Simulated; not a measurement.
Crystal: YVO4.

```
Y V O
1.0
    -3.55000    3.55000    3.13500
     3.55000   -3.55000    3.13500
     3.55000    3.55000   -3.13500
Y V O
2 2 8
Direct
  0.75000 0.25000 0.50000
  0.00000 0.00000 0.00000
  0.25000 0.75000 0.50000
  0.50000 0.50000 0.00000
  0.65000 0.84000 0.19000
  0.59000 0.90000 0.69000
  0.65000 0.46000 0.81000
  0.21000 0.90000 0.31000
  0.10000 0.79000 0.69000
  0.16000 0.35000 0.81000
  0.10000 0.41000 0.31000
  0.54000 0.35000 0.19000
```

Base run:

```yaml
Program: an electronic-structure code
Functional: LDA
Potentials_or_basis: all-electron LAPW, scalar-relativistic
Cutoff: 544 eV (chosen from the basis error)
Basis_error_allowed: 0.002 eV/atom
k_mesh: 6 × 6 × 6
Occupations: fermi-dirac, width 0.05 eV
Spin: collinear spin, ferromagnetic start
Starting_moments: "[0.0, 0.0, 2.0, 2.0, 0.0, 0.0, 0.0, 0.0, 0.0, 0.0, 0.0, 0.0] μB"
```

Its results: band gap on the k mesh 3.08 eV, direct; pressure 3.8 GPa; net moment 0.00 μB per cell; largest force 3.173 eV/Å.

**Question.** The run is repeated on the same cell with these changes: functional from LDA to PBEsol. What comes out?

**Answer.** Band gap on the k mesh 3.15 eV, direct; pressure 8.2 GPa; net moment 0.00 μB per cell; largest force 3.368 eV/Å.

PBEsol binds less tightly than LDA, so the same cell stands under more pressure.

Caveats: forces of over 1 eV/Å show positions far from the minimum, so gaps and moduli don't describe the material at rest; the starting moments weren't kept.

Wall-clock times with 12 atoms in the input: LDA band structure, 2.9 min; PBEsol band structure, 3 min. They ran on 8 threads of Intel Xeon Platinum 8375C (Ice Lake). Launch command: `dft run input.yaml --threads 8 --pin off --max-ram 28672MiB --backend cpu --events-out ev --progress --plain --runs-dir out`. Each time covers all that its run computed. The hosts were shared, and the program was a development build.
